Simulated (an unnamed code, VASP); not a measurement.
## CuCl: VASP beside the unnamed code

```
Cu Cl
1.0
     3.81818    0.00000    0.00000
    -1.90909    3.30664    0.00000
     0.00000    0.00000    6.32362
Cu Cl
2 2
Direct
  0.66667 0.33333 0.87195
  0.33333 0.66667 0.37195
  0.66667 0.33333 0.50305
  0.33333 0.66667 0.00305
```

The cell comes from a database or a generator and needn't be the stable form of this composition.

Alike in both runs: functional PBE; k mesh 9 × 9 × 6; occupations gaussian, width 0.02 eV; no spin polarisation.

The unnamed code relaxed the structure, and its values are those at the end. VASP's run is a single point on that final structure, the one shown.

```csv
,VASP,unnamed code
version,VASP 6.6.1,unnamed code
potentials or method,"VASP PAW PBE potentials, release 64 (Cu, Cl)","scalar-relativistic, plane waves, PAW"
plane-wave cutoff (eV),520,420
valence electrons in the cell,36,52
```

The unnamed code gave:

- gap on the k mesh at the Fermi level (eV): 0.56
- least direct gap on the mesh (eV): 0.56
- pressure (GPa): 0.0

What did VASP give for the same quantities?

gap on the k mesh at the Fermi level (eV): 0.56; least direct gap on the mesh (eV): 0.56; pressure (GPa): 0.1.

The two sets of potentials don't hold the same shells in valence.

Caveats: an odd mesh through Γ misses points on the zone boundary, where band edges often lie. As with any semilocal functional, this PBE gap is likely too small.
